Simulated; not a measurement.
**K on a Mg site in MgO, calculated**

Computed with a plane-wave PAW code (scalar-relativistic, PAW set soft_2): PBE, collinear spin where a state has unpaired electrons to hold, 420 eV cutoff, k-mesh 2×2×2 shifted by half a step.

The relaxed host crystal (Kohn–Sham gap 4.46 eV over the whole zone):

```yaml
crystal:
  lattice:
    - [0.00000, 2.12679, 2.12679]
    - [2.12679, 0.00000, 2.12679]
    - [2.12679, 2.12679, 0.00000]
  atoms:
    - { symbol: Mg, position: [0.00000, 0.00000, 0.00000] }
    - { symbol: O, position: [0.50000, 0.50000, 0.50000] }
```

Supercell of 32 atoms, rows of the matrix [[1,1,-3],[1,1,1],[1,-3,1]] times the cell vectors; K on a Mg site at (0.000, 0.000, 0.000) in fractions of the cell above. Atoms are relaxed at the host's cell; charged cells sit in a uniform background.

Question: How does the lattice relax around the defect, and where do the electrons go?

Answer: Distances from the K atom (Å), by shell of the perfect crystal:

```csv
shell,perfect crystal,charge 0,charge -1
6 O,2.13,2.31,2.32
```

| charge | moment of the cell (μB) | moment on K (μB) | gap of the cell on the mesh (eV) | carriers |
| --- | --- | --- | --- | --- |
| 0 | 1.00 | 0.02 | 0.00 | in a band of the host or near its edge |
| -1 | 0.00 | 0.00 | 5.83 | none in the bands |

On this mesh the host's own supercell has a gap of 5.90 eV.

Question: What do these numbers say about the valence and the carriers?

Answer: At charge 0 a carrier lies in a band of the host or at its edge (levels aligned by the semicore states), so it isn't shown to be bound to the defect (semilocal functionals spread carriers too far and can miss a bound one), and no level is taken from that state.

No formation energy is given, since the neutral cell holds a carrier in a band.

Caveats: semilocal functionals make gaps too small, which shifts levels too; small supercell, so energies and levels can be off by tenths of an eV; the atoms kept the symmetry of the start, so a distorted state could lie lower.

Run times: 6 of the runs behind this needed 0.63 to 15 s of wall time each (median 3.2 s), on 8 threads of Arm Neoverse V1. For example: PBE single point (32 atoms), 1.5 s; PBE cell relaxation (2 atoms), 1.9 s; PBE phonon run, 4.5 s; PBE relaxation (2 runs, 32 atoms), 4.7 to 15 s each. Launch command: `dft run input.yaml --threads 8 --pin off --max-ram 16384MiB --backend cpu --events-out ev --progress --plain --runs-dir out`. This isn't a like-for-like benchmark. The machines were shared, so the times are rough. The program was a development build.
